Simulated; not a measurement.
# CdF2: the effect of functional

Crystal: CdF2.

```
CELL_PARAMETERS angstrom
0.00000 2.69400 2.69400
2.69400 0.00000 2.69400
2.69400 2.69400 0.00000
ATOMIC_POSITIONS crystal
Cd 0.00000 0.00000 0.00000
F 0.75000 0.75000 0.75000
F 0.25000 0.25000 0.25000
```

Alike in all runs:

- Program: an electronic-structure code
- Task: band structure
- Potentials or basis: all-electron LAPW, scalar-relativistic
- Basis error allowed: 0.002 eV/atom
- k mesh: 9 × 9 × 9
- Occupations: fermi-dirac, width 0.05 eV
- Spin: no spin polarisation

| functional | cutoff | gap on the mesh (eV) | pressure (GPa) |
| --- | --- | --- | --- |
| PBE | 293 eV (chosen from the basis error) | 3.12 | 5.4 |
| LDA | 292 eV (chosen from the basis error) | ? | ? |
| PBEsol | 293 eV (chosen from the basis error) | 2.96 | -0.2 |
| r2SCAN | 293 eV (chosen from the basis error) | 3.83 | 0.0 |

Question: What does the run with functional LDA give?

Answer: gap on the mesh 2.82 eV; pressure -5.7 GPa.

Time and hardware: 4 timed runs behind this (inputs of 3 atoms) needed 8.1 to 9.7 s of wall time each, on 2 threads of Arm Neoverse V2. Of these: LDA band structure, 8.1 s; PBE band structure, 9.7 s. This isn't a like-for-like benchmark. The hosts were shared with other jobs. The program was a development build.
